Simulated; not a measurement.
**SCF questions for MgO**

System: MgO, an experimental structure (space group Fm-3m); the cell holds 2 atoms. Source: COD entry 9006459; the sample's temperature and pressure aren't taken into account, and it need not be the stable phase.

```
CELL_PARAMETERS angstrom
0.00000 2.12415 2.12415
2.12415 0.00000 2.12415
2.12415 2.12415 0.00000
ATOMIC_POSITIONS crystal
Mg 0.00000 0.00000 0.00000
O 0.50000 0.50000 0.50000
```

Numbers behind element symbols give the atom's place in this list.

The calculation used DFT, LDA, PAW, plane waves, scalar-relativistic.

```json
{
  "Plane-wave cutoff": "420 eV",
  "k-point mesh": "8×8×8 (Γ-centred)",
  "Occupations": "Gaussian smearing, 0.05 eV",
  "Valence electrons": "16",
  "Spin": "off"
}
```

The starting density is a sum of atomic densities corrected by a trained network, so it is already close to self-consistency.

Gaps of semilocal functionals run low against measured ones.

Default run: converged in 6 iterations, with a gap of 4.41 eV on the k-mesh. The search for lower states is off, and runs that name a mixer don't switch to direct minimisation.

**Question.** What happens with Broyden, β 0.5, preconditioner Kerker scaled by the density of states (limit 100 iterations)?

**Answer.** Converged in 6 iterations: the same free energy.

**Question.** Outcome with direct minimisation with cold smearing?

**Answer.** Converged in 6 iterations: free energy unchanged, zero-width estimate unchanged.

**Question.** Outcome with unknown smearing fermi?

**Answer.** Input refused. YAML parse error: error: line 17 column 26: unknown occupation method `fermi` (expected fermi_dirac | gaussian | methfessel_paxton | cold | fixed | tetrahedron | tetrahedron_uncorrected | explicit) [...]

**Question.** Change to Broyden, β 0.1, history 8, no preconditioner (limit 100 iterations). Does it converge, and to what?

**Answer.** Converged in 8 iterations: the same free energy.

**Question.** Rank these settings by the iterations they needed, fewest first.
A. Broyden, β 0.5, preconditioner Kerker scaled by the density of states
B. direct minimisation
C. Anderson, β 0.02, history 8, no preconditioner
D. Broyden, β 0.1, history 8, no preconditioner

**Answer.** B (4), A (6), D (8), C (10).

Timing: 6 of the runs behind this (inputs of 2 atoms) took 0.37 to 0.71 s of wall time each (median 0.43 s), on 2 threads of Arm Neoverse V2. Launch command: `dft run input.yaml --threads 2 --pin off --max-ram 5120MiB --backend cpu --events-out ev --progress --plain --runs-dir out`. The hosts were shared with other jobs. The program was a development build.
